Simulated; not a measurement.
## Ti₃Al₅ (Pmmm), random displacements

Level of theory: DFT PBEsol, scalar-relativistic, plane waves, PAW. Cutoff 420 eV, Γ-centred 10×10×6 k-points, Gaussian smearing of 0.15 eV. No spin polarisation. Energies are free energies at this smearing, counted from the undisturbed cell; pressure is positive in compression.

Reference structure (relaxed at this level; it needn't be the usual structure):

```
CELL_PARAMETERS angstrom
3.88544 0.00000 0.00000
0.00000 4.00179 0.00000
0.00000 0.00000 8.05244
ATOMIC_POSITIONS crystal
Ti 0.00000 0.50000 0.26461
Ti 0.00000 0.50000 0.73539
Ti 0.50000 0.50000 0.00000
Al 0.00000 0.00000 0.00000
Al 0.00000 0.00000 0.50000
Al 0.50000 0.50000 0.50000
Al 0.50000 0.00000 0.24170
Al 0.50000 0.00000 0.75830
```

After a displacement of all atoms with no net shift, the run gives ΔE = 59.0 meV/atom; stress (xx, yy, zz, yz, xz, xy; compression positive) (1.61, 0.97, 0.85, -0.12, -0.23, 1.10) GPa.

| atom | Fx (eV/Å) | Fy | Fz |
| --- | --- | --- | --- |
| Ti1 | -0.488 | -0.948 | 0.714 |
| Ti2 | -0.484 | -1.047 | 0.626 |
| Ti3 | 0.344 | 0.842 | 0.305 |
| Al4 | -1.175 | -0.295 | -0.252 |
| Al5 | 0.291 | 0.965 | 0.161 |
| Al6 | -0.316 | -0.660 | -0.775 |
| Al7 | 1.093 | 0.591 | -0.714 |
| Al8 | 0.735 | 0.553 | -0.065 |

Which displacements (Å, in the unstrained cell) and strain were applied?

| atom | ux | uy | uz |
| --- | --- | --- | --- |
| Ti1 | 0.01 | 0.05 | -0.07 |
| Ti2 | 0.04 | 0.06 | -0.05 |
| Ti3 | 0.02 | -0.05 | -0.05 |
| Al4 | 0.14 | 0.01 | 0.03 |
| Al5 | -0.06 | -0.05 | -0.03 |
| Al6 | 0.03 | 0.07 | 0.08 |
| Al7 | -0.12 | -0.05 | 0.11 |
| Al8 | -0.06 | -0.04 | -0.01 |
The cell is not strained.

Cost: 1 run of about 1.8 core-minutes, on Arm Neoverse V2 (shared hosts).